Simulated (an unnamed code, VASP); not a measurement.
**Two plane-wave programs on Li**

```
CELL_PARAMETERS angstrom
-1.75000 1.75000 1.71500
1.75000 -1.75000 1.71500
1.75000 1.75000 -1.71500
ATOMIC_POSITIONS crystal
Li 0.00000 0.00000 0.00000
```

Change from the starting cell: zz strain of -2 %, PAW files.

Alike in both runs: task electric field gradients; functional LDA; k mesh 13 × 13 × 13; occupations fermi-dirac, width 0.05 eV; no spin polarisation.

|  | VASP | unnamed code |
| --- | --- | --- |
| version | VASP 6.6.1 | unnamed code |
| potentials or method | VASP PAW LDA potentials, release 64 (Li_sv) | PAW with the unnamed code's default frozen-core files, scalar-relativistic |
| plane-wave cutoff (eV) | 520 | 420 |
| valence electrons in the cell | 3 | 3 |

```tsv
	VASP	unnamed code	unnamed code less VASP
Vzz of the field gradient on the site that differs most (V/Å²)	0.0	0.0	-0.01
```

Run times:

- unnamed code: 1.9 s of wall time on 1 thread of an Arm Neoverse V1, started by `dft run input.yaml --threads 1 --pin off --max-ram 3072MiB --backend cpu --events-out ev --progress --plain --runs-dir out`.

Each run was timed once on a host shared with other jobs, which can slow it. A run may also have computed things that aren't shown. The unnamed code was a development build. These times show the scale of the cost.
